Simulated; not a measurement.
Crystal: InBi.

```
Bi In
1.0
     4.95890    0.00000    0.00000
     0.00000    4.95890    0.00000
     0.00000    0.00000    4.83960
Bi In
2 2
Cartesian
  2.4794 0.0000 2.9434
  0.0000 2.4794 1.8962
  2.4794 2.4794 0.0000
  0.0000 0.0000 0.0000
```

Base run:

- Program: an electronic-structure code
- Functional: PBE
- Potentials or basis: PseudoDojo standard (PBE files)
- Cutoff: 952 eV
- Density cutoff: 3810 eV
- k mesh: 6 × 6 × 6
- Occupations: fermi-dirac, width 0.05 eV
- Spin: no spin polarisation

Its results: band gap on the k mesh none (metal or under the smearing width); pressure 1.9 GPa; largest force 0.131 eV/Å.

Q: The run is repeated on the same cell with these changes: potentials or basis from PseudoDojo standard (PBE files) to built-in PAW; cutoff from 952 eV to 420 eV (not typed: the program's choice for these potentials); k mesh from 6 × 6 × 6 to 2 × 2 × 2. What comes out?

A: Band gap on the k mesh none (metal or under the smearing width); pressure 3.2 GPa; largest force 0.127 eV/Å.

Caveats: some runs use coarse meshes; spin-orbit coupling is left out, which moves the levels of the heavy elements.

Wall times with 4 atoms in the input: PBE single point, 1.1 s; PBE band structure, 38 s. They ran on 2 threads of Arm Neoverse V1. The times give a sense of scale, and aren't a controlled comparison. The hosts were shared with other jobs. The program was a development build.
